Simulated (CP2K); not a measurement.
Runs of CP2K 2026.2 on NbRu. It takes space group Pm-3m (No. 221, cubic). The conventional cell has a = 3.184 Å, b = 3.184 Å, c = 3.184 Å, α = 90.00°, β = 90.00°, γ = 90.00°. Ru (site symmetry m-3m) has 8 Nb at 2.76 Å as nearest neighbours. Around Nb (site symmetry m-3m) lie 8 Ru at 2.76 Å. 

| task | level | potentials or basis | cell | smearing | EPS_DEFAULT | NGRIDS | points a segment of the path (NPOINTS) | bands added on the path | gap on the mesh (eV) | pressure (GPa) |
| --- | --- | --- | --- | --- | --- | --- | --- | --- | --- | --- |
| band structure | LDA | GTH_POTENTIALS Ru GTH-PADE-q16, Nb GTH-PADE-q13; TZVP-MOLOPT-PBE-GTH basis | as given | fermi-dirac 0.05 eV | 1.0E-9 | 4 | 10 | 2 | none | -13.3 |
| band structure | PBEsol | POTENTIAL_UZH Ru GTH-PBE-q16, Nb GTH-PBE-q13; TZVP-MOLOPT-PBE-GTH basis | as given | fermi-dirac 0.01 eV | 1.0E-9 | 5 | 8 | 2 | none | (a) |
| single point | PBEsol | POTENTIAL_UZH Ru GTH-PBE-q16, Nb GTH-PBE-q13; TZVP-MOLOPT-PBE-GTH basis | as given | fermi-dirac 0.05 eV | 1.0E-10 | 5 | - | - | none | -7.2 |
| single point | PBEsol | POTENTIAL_UZH Ru GTH-PBE-q16, Nb GTH-PBE-q13; TZVP-MOLOPT-PBE-GTH basis | atoms moved at random, drawn with an rms of 0.05 Å | fermi-dirac 0.05 eV | 1.0E-10 | 5 | - | - | none | -7.1 |

Alike in all rows: no spin polarisation; k mesh 8 × 8 × 8.

Task: Estimate the missing entries.

Result: (a) -7.5.

Caveats: the basis of atomic orbitals isn't converged, which shifts pressures, moduli and gaps; the potentials were made for another functional, which shifts forces and pressure (some runs).

A k mesh can miss the band edges, and the runs leave out spin-orbit coupling on Nb, Ru.

A gap of «none» marks a metal or a gap under the smearing width.

Wall times with 2 atoms in the input: LDA band structure, 63 s; PBEsol band structure, 66 s; PBEsol single point (2 runs), 78 s to 1.9 min each. They ran on one thread of Arm Neoverse V2. Launch command of the longest: `OMP_NUM_THREADS=1 cp2k.psmp -i nbru_scf.inp -o nbru_scf.out`. This isn't a like-for-like benchmark. The hosts were shared with other jobs.
